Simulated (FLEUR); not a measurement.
# RbAu (Pm-3m) in FLEUR: single point with PBE

Aim: the single point of RbAu with PBE.

All numbers are computed with FLEUR MaX-R8.1 (later development tree); they aren't measurements. Logs are shortened: lines on timing, memory, paths and dates and some standing lists are left out, and cuts for length are marked.

## Step 1: The undisturbed crystal

It takes space group Pm-3m (No. 221, cubic). Conventional cell: a = 4.098 Å, b = 4.098 Å, c = 4.098 Å, α = 90.00°, β = 90.00°, γ = 90.00°. Around Au (site symmetry m-3m) lie 8 Rb at 3.55 Å. Around Rb (site symmetry m-3m) lie 8 Au at 3.55 Å.

## Step 2: Single point, PBE (atoms moved at random, drawn with an rms of 0.05 Å)

File inp.xml:

```xml
<?xml version="1.0" encoding="UTF-8" standalone="no"?>
<fleurInput fleurInputVersion="0.39">
   <comment>
      RbAu                                                                                                
   </comment>
   <calculationSetup>
      <cutoffs Kmax="4.1" Gmax="12.7" GmaxXC="12.7" numbands="0"/>
      <scfLoop itmax="60" minDistance="0.00001" maxIterBroyd="15" imix="Anderson" alpha="0.05" precondParam="0.0" spinf="2.0" sdNocoIR="T"/>
      <coreElectrons ctail="T" frcor="F" kcrel="0" coretail_lmax="0"/>
      <xcFunctional name="pbe" relativisticCorrections="F"/>
      <magnetism jspins="1"/>
      <soc l_soc="F" theta="0.0" phi="0.0" spav="F"/>
      <expertModes spex="0" secvar="F"/>
      <geometryOptimization l_f="T" forcealpha="1.0" forcemix="BFGS" epsdisp="0.0005" epsforce="0.0002"/>
      <ldaU l_linMix="F" mixParam="0.05" spinf="1.0"/>
   </calculationSetup>
   <cell>
      <bzIntegration valenceElectrons="28.0" mode="hist" fermiSmearingEnergy="0.00183747">
         <kPointListSelection listName="default-1"/>
         <!-- k-points included here -->
         <xi:include xmlns:xi="http://www.w3.org/2001/XInclude" href="kpts.xml"> </xi:include>
      </bzIntegration>
      <!-- symmetry operations included here -->
      <xi:include xmlns:xi="http://www.w3.org/2001/XInclude" href="sym.xml"> </xi:include>
      <bulkLattice scale="1.0">
         <bravaisMatrix>
            <row-1>    7.7440976586107997     0.0000000000000000     0.0000000000000000</row-1>
            <row-2>    0.0000000000000000     7.7440976586107997     0.0000000000000000</row-2>
            <row-3>    0.0000000000000000     0.0000000000000000     7.7440976586107997</row-3>
         </bravaisMatrix>
      </bulkLattice>
   </cell>
   <atomSpecies>
      <species name="Gold (Au)" element="Au" atomicNumber="79">
         <mtSphere radius="2.66" gridPoints="879" logIncrement="0.015"/>
         <atomicCutoffs lmax="10" lnonsphr="10"/>
         <electronConfig flipSpins="F">
            <coreConfig>(1s1/2) (2s1/2) (2p1/2) (2p3/2) (3s1/2) (3p1/2) (3p3/2) (4s1/2) (3d3/2) (3d5/2) (4p1/2) (4p3/2) (4d3/2) (4d5/2) (4f5/2) (4f7/2)</coreConfig>
            <valenceConfig>(5s1/2) (5p1/2) (5p3/2) (6s1/2) (5d3/2) (5d5/2)</valenceConfig>
            <stateOccupation state="(6s1/2)" spinUp="0.500000" spinDown="0.500000"/>
         </electronConfig>
         <energyParameters s="6" p="6" d="5" f="5"/>
         <lo type="SCLO" l="0" n="5" eDeriv="0"/>
         <lo type="SCLO" l="1" n="5" eDeriv="0"/>
         <lo type="SCLO" l="1" n="5" eDeriv="1"/>
         <lo type="SCLO" l="2" n="5" eDeriv="2"/>
         <lo type="SCLO" l="3" n="5" eDeriv="2"/>
      </species>
      <species name="Rubidium (Rb)" element="Rb" atomicNumber="37">
         <mtSphere radius="2.66" gridPoints="879" logIncrement="0.014"/>
         <atomicCutoffs lmax="10" lnonsphr="10"/>
         <electronConfig flipSpins="F">
            <coreConfig>(1s1/2) (2s1/2) (2p1/2) (2p3/2) (3s1/2) (3p1/2) (3p3/2) (3d3/2) (3d5/2)</coreConfig>
            <valenceConfig>(4s1/2) (4p1/2) (4p3/2) (5s1/2)</valenceConfig>
            <stateOccupation state="(5s1/2)" spinUp="0.500000" spinDown="0.500000"/>
         </electronConfig>
         <energyParameters s="5" p="4" d="4" f="4"/>
         <lo type="SCLO" l="0" n="4" eDeriv="0"/>
         <lo type="HELO" l="1" n="5" eDeriv="0"/>
         <lo type="HELO" l="1" n="5" eDeriv="1"/>
         <lo type="SCLO" l="2" n="4" eDeriv="2"/>
         <lo type="SCLO" l="3" n="4" eDeriv="2"/>
      </species>
   </atomSpecies>
   <atomGroups>
      <atomGroup species="Gold (Au)">
         <relPos label="                   1">.0004550000 .0009110000 -.0010160000</relPos>
         <force calculate="T" relaxXYZ="TTT"/>
      </atomGroup>
      <atomGroup species="Rubidium (Rb)">
         <relPos label="                   2">.4988870000 -.4979960000 .4906010000</relPos>
         <force calculate="T" relaxXYZ="TTT"/>
      </atomGroup>
   </atomGroups>
   <output dos="F" band="F" slice="F">
      <checks vchk="F" cdinf="F"/>
      <bandDOS minEnergy="-.5*Htr" maxEnergy="0.5*Htr" sigma="0.015" storeEVData="T"/>
      <vacuumDOS vacdos="F" integ="F" star="F" nstars="0" locx1="0.0" locy1="0.0" locx2="0.0" locy2="0.0" nstm="0" tworkf="0.0"/>
      <unfoldingBand unfoldBand="F" supercellX="1" supercellY="1" supercellZ="1"/>
      <plotting iplot="0" polar="F">
         <plot TwoD="T" vec1="  1.0  0.0  0.0" vec2="  0.0  1.0  0.0" vec3="  0.0  0.0  1.0" zero="  0.0  0.0  0.0" file="plot"/>
      </plotting>
      <chargeDensitySlicing numkpt="0" minEigenval="0.0" maxEigenval="0.0" nnne="0" pallst="F"/>
      <specialOutput eonly="F"/>
      <moessbauerParams electricFieldGradient="T" isomerShift="T" coreHyperfine="T" valenceHyperfine="T"/>
      <magneticCircularDichroism mcd="F" energyLo="-10.0" energyUp="0.0"/>
   </output>
  <!-- We include the file relax.xml here to enable relaxations (see documentation) -->
  <xi:include xmlns:xi="http://www.w3.org/2001/XInclude" href="relax.xml"> <xi:fallback/> </xi:include>
</fleurInput>
```

File crystal.txt:

```
RbAu
&input cartesian=F /
4.0980000000  0.0000000000  0.0000000000
0.0000000000  4.0980000000  0.0000000000
0.0000000000  0.0000000000  4.0980000000
1.8897261246
1.0 1.0 1.0

2
79 0.0004550000  0.0009110000  -0.0010160000
37 0.4988870000  0.5020040000  0.4906010000

&kpt div1=7 div2=7 div3=7 gamma=T /
```

Potentials or basis: all-electron, FLAPW.

Started as:

```sh
$ inpgen -f crystal.txt -profile fastHighL
$ # inp.xml edited to the form shown
$ fleur_MPI
```

Output:

```text
Welcome to FLEUR        (www.flapw.de)
      MaX-Release 8.1          (www.max-centre.eu)

 ========== k-point set info ==========
 Selected k-point list: default-1
 k-point list type: mesh
 7 x 7 x 7
 Number of k points: 172

 ------------Calculation Setup---------------------------
 Number of MPI-tasks      :            1
 Number of PE/node        :            1
 Number of OMP-threads    :            1
 Most efficient MPI parallelization for:
           1           2           4          43          86         172
 Additional eigenvalue parallelization possible
 Number of basis functions:          620
 Approximate size of matrices (H+S) per k-point:         0.011 GB
 --------------------------------------------------------
 Iteration:     1   Distance:       5.84373108 me/bohr^3
 Iteration:     2   Distance:       5.40815151 me/bohr^3
 Iteration:     3   Distance:       2.23816303 me/bohr^3
 Iteration:     4   Distance:       0.40675177 me/bohr^3
 Iteration:     5   Distance:       0.29000319 me/bohr^3
 Iteration:     6   Distance:       0.18977200 me/bohr^3
 Iteration:     7   Distance:       0.04950770 me/bohr^3
 Iteration:     8   Distance:       0.02881733 me/bohr^3
 Iteration:     9   Distance:       0.00503032 me/bohr^3
 Iteration:    10   Distance:       0.00320716 me/bohr^3
 Iteration:    11   Distance:       0.00237839 me/bohr^3
 Iteration:    12   Distance:       0.00057508 me/bohr^3
 Iteration:    13   Distance:       0.00037273 me/bohr^3
 Iteration:    14   Distance:       0.00047379 me/bohr^3
 Iteration:    15   Distance:       0.00003990 me/bohr^3
 Iteration:    16   Distance:       0.00003374 me/bohr^3
 Iteration:    17   Distance:       0.00001527 me/bohr^3
 Iteration:    18   Distance:       0.00000674 me/bohr^3
 Reset of history

 ********************************************************************
 Run finished successfully
 Stop message:
   Structural relaxation: new displacements generated
 ********************************************************************
```

Wall time 43 min (1 thread of Arm Neoverse N1, shared host); peak memory 0.26 GiB.

What came out:

* Free energy: -599451.3817 eV
* Largest force: 0.040 eV/Å
* Band gap on the k mesh: 1.11 eV, indirect (least direct gap 2.35 eV)
* Valence electrons inside the program's atomic spheres: Au 17.82; Rb 7.49 (radii Au 2.66, Rb 2.66 bohr)

Forces on the atoms (eV/Å):
```
Au  -0.007  0.005 -0.038
Rb   0.007 -0.005  0.039
```

Core levels (eV from the Fermi level):
| atom | levels |
| --- | --- |
| 1 Au | 1s1/2 -80653.1, 2s1/2 -14215.2, 2p1/2 -13629.2, 2p3/2 -11793.2, 3s1/2 -3351.5, 3p1/2 -3088.5, 3p3/2 -2683.4, 4s1/2 -724.1, 3d3/2 -2247.7, 3d5/2 -2160.7, 4p1/2 -612.0, 4p3/2 -514.8, 4d3/2 -331.7, 4d5/2 -313.6, 4f5/2 -78.7, 4f7/2 -74.9 |
| 2 Rb | 1s1/2 -15022.6, 2s1/2 -2001.7, 2p1/2 -1815.0, 2p3/2 -1754.2, 3s1/2 -292.4, 3p1/2 -225.5, 3p3/2 -216.4, 3d3/2 -99.4, 3d5/2 -97.9 |

Caveat: spin-orbit coupling is left out, which moves the levels of the heavy elements; an odd mesh through Γ misses points on the zone boundary, where band edges often lie.
